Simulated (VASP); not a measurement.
SiO2 (Quartz):

```
CELL_PARAMETERS angstrom
4.91580 0.00000 0.00000
-2.45790 4.25721 0.00000
0.00000 0.00000 5.40910
ATOMIC_POSITIONS crystal
Si 0.53030 0.00000 0.33333
Si 0.00000 0.53030 0.66667
Si 0.46970 0.46970 0.00000
O 0.14620 0.41420 0.88100
O 0.58580 0.73200 0.21433
O 0.26800 0.85380 0.54767
O 0.41420 0.14620 0.11900
O 0.73200 0.58580 0.78567
O 0.85380 0.26800 0.45233
```

| Item | Value |
| --- | --- |
| Program | VASP 6.6.1 |
| Task | relaxation of cell and atoms |
| Functional | PBEsol |
| Potentials or basis | VASP PAW PBE potentials, release 64 (Si, O) |
| Cutoff | 600 eV |
| k mesh | 6 × 6 × 5 |
| Occupations | gaussian, width 0.03 eV |
| Spin | no spin polarisation |

At the start: pressure 4.6 GPa; volume 12.58 Å³/atom.

Q: How do energy, volume and symmetry change on relaxing?

A: Over 7 steps the energy falls by 4.3 meV/atom and the volume is 12.83 Å³/atom (+2.0 %); space group P3_121 (No. 152, to 0.05 Å).

The path:
| step | energy change (eV) | largest force (eV/Å) | pressure (GPa) | volume (Å³) |
| --- | --- | --- | --- | --- |
| 1 | 0.0000 | 0.3017 | 4.60 | 113.20 |
| 2 | 0.0445 | 0.3965 | -6.18 | 119.22 |
| 3 | -0.0386 | 0.0140 | -0.06 | 115.59 |
| 4 | -0.0386 | 0.0173 | 0.04 | 115.54 |
| 5 | -0.0387 | 0.0130 | 0.03 | 115.52 |
| 6 | -0.0387 | 0.0195 | 0.04 | 115.50 |
| 7 | -0.0387 | 0.0082 | 0.02 | 115.50 |

Final structure:
```
Si O
1.0
     4.94926    0.00000    0.00000
    -2.47463    4.28619    0.00000
     0.00000    0.00000    5.44460
Si O
3 6
Direct
  0.53020 0.00000 0.33333
  0.00000 0.53020 0.66667
  0.46980 0.46980 0.00000
  0.14507 0.41281 0.88151
  0.58719 0.73227 0.21485
  0.26773 0.85493 0.54818
  0.41281 0.14507 0.11849
  0.73227 0.58719 0.78515
  0.85493 0.26773 0.45182
```

Caveat: the PAW data sets were made with another functional, which shifts forces and pressure a little.

Timing: the PBEsol cell relaxation behind this (9 atoms in its input) took 64 s of wall time on 4 MPI ranks of Intel Xeon 6975P-C (Granite Rapids). Launch command: `mpirun -np 4 vasp_std > vasp.out`. The host was shared with other jobs.
